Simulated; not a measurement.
A run of the program is set up as follows.

input.yaml

```yaml
crystal:
  lattice:
    - [5.007146, 0.0, 0.0]
    - [0.0, 5.007146, 0.0]
    - [0.0, 0.0, 2.876101]
  atoms:
    - { symbol: Ta, position: [0.491162, 0.499733, -0.000506] }
    - { symbol: Ta, position: [0.007502, 0.004986, 0.502798] }
    - { symbol: O, position: [0.785587, 0.779304, -0.00678] }
    - { symbol: O, position: [0.219887, 0.221973, -0.01419] }
    - { symbol: O, position: [0.279685, 0.719928, 0.50776] }
    - { symbol: O, position: [0.712243, 0.279457, 0.487708] }
hamiltonian:
  xc: pbesol
  pseudopotentials: { kind: paw }
kpoints:
  mp_grid: { grid: [6, 6, 9] }
scf:
  occupations: { method: fermi_dirac, width: 0.05 }
output:
  forces: true
  stress: true
  eigenvalues: true
```

Potentials or basis: built-in PAW.

Command:

```sh
$ dft run input.yaml --threads 2 --pin off --max-ram 5632MiB --backend cpu --events-out ev --progress --plain --runs-dir out
```

Problem. Predict the pressure.

Solution. -8.0 GPa.

Problem. Estimate the band gap on the k mesh.

Solution. None (metal or under the smearing width).

Stress tensor (GPa, compression positive):
```
-7.46  0.54  1.31
 0.54 -7.44 -0.27
 1.31 -0.27 -9.22
```

Caveat: the pressure holds a Pulay correction of +0.7 GPa for the finite cutoff; the PAW data sets come from PBE, with cores solved anew for the run's functional, which leaves a small shift of forces and pressure. Spin-orbit coupling is left out, which matters for the levels of Ta.
